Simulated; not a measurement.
A surface is cut from this relaxed crystal of WS2:

```cif
data_structure
_symmetry_space_group_name_H-M 'P-6m2'
_symmetry_Int_Tables_number 187
_cell_length_a 3.1885
_cell_length_b 3.1885
_cell_length_c 16.9507
_cell_angle_alpha 90.000
_cell_angle_beta 90.000
_cell_angle_gamma 120.000
_cell_volume 149.24
loop_
_atom_site_label
_atom_site_type_symbol
_atom_site_symmetry_multiplicity
_atom_site_Wyckoff_symbol
_atom_site_fract_x
_atom_site_fract_y
_atom_site_fract_z
_atom_site_occupancy
W1 W 1 c 0.33333 0.66667 0.00000 1
S1 S 2 i 0.66667 0.33333 0.90732 1
```

Miller indices refer to the conventional cell of P-6m2 (No. 187), a = 3.189 Å, b = 3.189 Å, c = 16.951 Å, α = 90.00°, β = 90.00°, γ = 120.00°. The bulk's gap is 1.81 eV.

Consider the (001) slab of 5 planes, 30.8 Å thick with 15 Å of vacuum as cut; outer planes S (top) and S (bottom), all atoms relaxed.

Computed with DFT PBE, scalar-relativistic, plane waves, PAW. Settings: cutoff 420 eV, Γ-centred mesh 9×9×1 on the computed 5-atom cell, Gaussian smearing of 0.05 eV; no spin polarisation. The cell repeats along c with a dipole correction in the vacuum.

The slab isn't stoichiometric (WS4), so its surface energy depends on the chemical potentials; it is given with the excess atoms taken from the element's standard state, a limit at which the compound may itself be unstable, so the figure can be too low. This cut of an insulator is polar or leaves open shells, so the slab is metallic here; real surfaces compensate by reconstruction or adsorbates.

**Question.** Give the surface energy with the excess atoms taken from the elements.

**Answer.** 3.77 J/m².

**Question.** Estimate the gap of the slab on the mesh.

**Answer.** None (metal or semimetal).

**Question.** Predict the work function.

**Answer.** 7.03 eV.

**Question.** The top two planes lie 13.809 Å apart in the bulk. How does relaxation change this?

**Answer.** The spacing becomes 13.809 Å (0.0 %).

Spin-orbit coupling is left out, which matters for the bands of heavy elements. Each cell of WS2 holds layers, and where no dispersion correction was added their binding is poorly described.

The reference crystal is a form of WS2, which isn't its usual structure.

Run times: 6 of the runs behind this needed 3.5 to 55 s of wall time each (median 20 s), on 1 to 10 threads of various AMD EPYC and Intel Xeon processors (where recorded). Of these: PBE cell relaxation (3 atoms), 15 s on one thread; PBE single point (2 runs, 3 to 5 atoms), 4.6 to 55 s each on one thread; PBE relaxation (5 atoms), 43 s on one thread. Launch command of the longest: `dft run input.yaml --threads 1 --pin off --max-ram 2560MiB --backend cpu --events-out ev --progress --plain --runs-dir out`. This isn't a like-for-like benchmark. Some hosts were shared, and the program was a development build.
